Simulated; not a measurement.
Here is a calculation.

File input.yaml:

```yaml
crystal:
  lattice:
    - [3.9, 0.0, 0.0]
    - [0.0, 3.9, 0.0]
    - [0.0, 0.0, 3.9]
  atoms:
    - { symbol: Pt, position: [0.5, 0.5, 0.0] }
    - { symbol: Pt, position: [0.5, 0.0, 0.5] }
    - { symbol: Pt, position: [0.0, 0.5, 0.5] }
    - { symbol: Mn, position: [0.0, 0.0, 0.0] }
hamiltonian:
  xc: pbe
  pseudopotentials: { kind: paw }
magnetization:
  spin_polarized: true
  initial_magnetization: 0.0
  spin_locking: { lock_magnetization: hard }
kpoints:
  mp_grid: { grid: [6, 6, 6] }
scf:
  occupations: { method: fermi_dirac, width: 0.05 }
  lower_state_search: "off"
output:
  forces: true
  stress: true
  eigenvalues: true
  write_density: true
  write_potential: true
  elf: true
  volumetric_format: npy
```

Potentials or basis: built-in PAW.

Launch:

```console
$ dft run input.yaml --threads 2 --pin off --max-ram 5632MiB --backend cpu --events-out ev --progress --plain --runs-dir out
```

Problem. Predict the pressure.

Solution. -5.5 GPa.

Caveat: the total moment is fixed, so each spin has its own Fermi level; the thresholds are loose for stress. The run has no spin-orbit coupling, so splittings on Pt are missing.

The PBE single point behind this (4 atoms in its input) took 2.6 s of wall time on 2 threads of Arm Neoverse V2, with a peak memory of 0.37 GiB. The host was shared with other jobs. The program was a development build.
